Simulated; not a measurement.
Crystal: SnAu (Yuanjiangite).

```
Au Sn
1.0
     4.31400    0.00000    0.00000
    -2.15700    3.73603    0.00000
     0.00000    0.00000    5.51200
Au Sn
2 2
Direct
  0.00000 0.00000 0.50000
  0.00000 0.00000 0.00000
  0.66667 0.33333 0.75000
  0.33333 0.66667 0.25000
```

| Property | Result |
| --- | --- |
| Program | unnamed code |
| Task | relaxation of cell and atoms |
| Functional | RPBE |
| Potentials or basis | built-in PAW |
| Cutoff | 420 eV (not typed: the program's choice for these potentials) |
| k mesh | 7 × 7 × 5 |
| Occupations | fermi-dirac, width 0.05 eV |
| Spin | no spin polarisation |

At the start: volume 22.21 Å³/atom.

Where does the relaxation end?

It ends after 5 steps and the volume is 24.74 Å³/atom (+11.4 %); space group P6_3/mmc (No. 194, to 0.05 Å).

Step by step:
```csv
step,energy change (eV),largest force (eV/Å),volume (Å³)
1,0.0000,0.0000,88.84
2,-0.2447,0.0000,100.77
3,-0.2523,0.0000,99.30
4,-0.2528,0.0000,98.97
5,-0.2562,0.0000,98.97
```

Final structure:
```
CELL_PARAMETERS angstrom
4.46980 0.00000 0.00000
-2.23490 3.87096 0.00000
0.00000 0.00000 5.71976
ATOMIC_POSITIONS crystal
Au 0.00000 0.00000 0.50000
Au 0.00000 0.00000 0.00000
Sn 0.66667 0.33333 0.75000
Sn 0.33333 0.66667 0.25000
```

Caveat: the plane-wave basis is chosen anew once the cell has moved, so the energies of steps on either side of that aren't comparable; the volume moved by +11 % from the deposited cell, more than functionals usually miss; the PAW data sets come from PBE, with cores solved anew for the run's functional, which leaves a small shift of forces and pressure.

The RPBE cell relaxation behind this (4 atoms in its input) took 4.2 s on 2 threads of AMD EPYC 9R45 (Zen 5), with a peak memory of 0.5 GiB. Command: `dft run input.yaml --threads 2 --pin off --max-ram 5632MiB --backend cpu --events-out ev --progress --plain --runs-dir out`. The host was shared, and the program was a development build.
